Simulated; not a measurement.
Input and command of a calculation (plane waves; scalar-relativistic PAW potentials unless the input names others):

```yaml
crystal:
  lattice:
    - [1.8803403611, 1.0856150136, 5.8751831722]
    - [-1.8803403611, 1.0856150136, 5.8751831722]
    - [0.0, -2.1712300273, 5.8751831722]
  atoms:
    - { symbol: In, position: [0.0, 0.0, 0.0] }
    - { symbol: Ag, position: [0.5, 0.5, 0.5] }
    - { symbol: S, position: [0.7423032124, 0.7423032124, 0.7423032124] }
    - { symbol: S, position: [0.2576967876, 0.2576967876, 0.2576967876] }
basis:
  ecutwfc: 420
kpoints:
  mp_grids: { grid: [9, 9, 9] }
hamiltonian:
  xc: pbe
scf:
  occupations: { method: gaussian, width: 0.02 }
  max_iter: 80
output:
  forces: true
  eigenvalues: true
  stress: true
```

```bash
dft run input.yaml --threads 1 --pin off --max-ram 1331MiB --backend cpu --events-out ev --progress --plain --runs-dir out
```

Task: Will this input run?

Result: The program refuses it, because of a misspelt key (the key kpoints.mp_grid typed as mp_grids). With the key spelt rightly it is accepted.

Abridged log:
```
Error: YAML parse error: error: line 14 column 3: unknown field `mp_grids`, expected one of mp_grid, list, band_path, initial_grid, further_shifts
  --> <input>:14:3
   |
12 |   ecutwfc: 420
13 | kpoints:
14 |   mp_grids: { grid: [9, 9, 9] }
   |   ^ unknown field `mp_grids`, expected one of mp_grid, list, band_path, initial_grid, further_shifts
15 | hamiltonian:
16 |   xc: pbe
   |
```